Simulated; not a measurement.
**Two runs on CsH**

Structure from Materials Project entry mp-1057286 (possibly hypothetical), not relaxed further. The listed cell was then made from it by scaling, straining or moving an atom.

First run: DFT, r2SCAN, all-electron LAPW, scalar-relativistic.

Command: `dft run input.yaml --threads 1 --pin off --max-ram 2048MiB --backend cpu --events-out ev --progress --plain --runs-dir out` The run took about 4.9 s on 1 thread of a shared machine.

```yaml
crystal:
  lattice:
    - [0.0478688163, 3.19125442, 3.19125442]
    - [3.19125442, 0.0478688163, 3.19125442]
    - [3.2391232363, 3.2391232363, 0.0]
  atoms:
    - { symbol: Cs, position: [0.0, 0.0, 0.0] }
    - { symbol: H, position: [0.5, 0.5, 0.5] }
kpoints:
  mp_grid: { grid: [7, 7, 7] }
scf:
  occupations: { method: fermi_dirac, width: 0.02 }
hamiltonian:
  xc: r2scan
  pseudopotentials: { kind: all_electron, lapw: { basis_error: 0.0005 } }
output:
  forces: true
  stress: true
  eigenvalues: true
```

Result: converged; pressure -0.02 GPa; gap on the k mesh 2.90 eV (the mesh can miss the band edges); 7 SCF iterations.

Spin–orbit coupling is left out, though it moves levels of the heavy atoms by tenths of an eV or more.

The input is then changed:

```diff
@@ -8,5 +8,5 @@
     - { symbol: H, position: [0.5, 0.5, 0.5] }
 kpoints:
-  mp_grid: { grid: [7, 7, 7] }
+  mp_grid: { grid: [2, 2, 2] }
 scf:
   occupations: { method: fermi_dirac, width: 0.02 }
@@ -18,3 +18,4 @@
   stress: true
   eigenvalues: true
+accuracy: medium
```

Question: Predict the outcome of the changed run.

Answer: It converged; energy at zero smearing +40.2 meV/atom from the first run; pressure 0.56 GPa; gap on the k mesh 2.60 eV; 7 SCF iterations.
